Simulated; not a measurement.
Relaxing SiRu

Theory: DFT PBE, scalar-relativistic, plane waves, PAW. Run with 420 eV cutoff, 18×18×18 k-mesh, Gaussian smearing of 0.10 eV, no spin polarisation.

What was changed: biaxial strain in the a-b plane, c and atoms relaxed: +6.0 %.

Command:

```bash
dft run input.yaml --threads 1 --pin off --max-ram 1331MiB --backend cpu --events-out ev --progress --plain --runs-dir out
```

Input:

```yaml
crystal:
  lattice:
    - [3.1121279127, 0.0, 0.0]
    - [0.0, 3.1121279127, 0.0]
    - [0.0, 0.0, 2.8302748187]
  atoms:
    - { symbol: Si, position: [0.5, 0.5, 0.5] }
    - { symbol: Ru, position: [0.0, 0.0, 0.0] }
basis:
  ecutwfc: 420
kpoints:
  mp_grid: { grid: [18, 18, 18] }
hamiltonian:
  xc: pbe
scf:
  occupations: { method: gaussian, width: 0.1 }
output:
  forces: true
  stress: true
  eigenvalues: true
relax:
  adjacent_minimum: "off"
  f_tol: 0.008
  max_steps: 40
  cell: { stress_tol: 0.015, fix: [a, b, gamma] }
```

F is the free energy. Steps run on the plane waves of an earlier cell, but the last one, and at times one on the way, on a freshly chosen basis, so a repeated geometry can differ a little in energy. The held parts of the cell keep their stress, so P needn't end at zero.

Steps:

```csv
step,F − F(1) (eV),largest force component (eV/Å),V (Å³/atom),P (GPa)
1,0.0000,0.000,13.706,-15.02
2,-0.0021,0.000,13.978,-18.89
3,-0.0050,0.000,13.865,-17.35
4,-0.0050,0.000,13.861,-17.29
5,-0.0051,0.000,13.861,-17.29
```

Relaxed structure:

```
CELL_PARAMETERS angstrom
3.11213 0.00000 0.00000
0.00000 3.11213 0.00000
0.00000 0.00000 2.86229
ATOMIC_POSITIONS crystal
Si 0.50000 0.50000 0.50000
Ru 0.00000 0.00000 0.00000
```

It takes space group P4/mmm (No. 123, tetragonal). Conventional cell: a = 3.112 Å, b = 3.112 Å, c = 2.862 Å, α = 90.00°, β = 90.00°, γ = 90.00°. Si (site symmetry 4/mmm) is surrounded by 8 Ru at 2.63 Å and 2 Si at 2.86 Å. Ru (site symmetry 4/mmm) has 8 Si at 2.63 Å and 2 Ru at 2.86 Å as nearest neighbours.

The run converged. The run took about 100 core-seconds.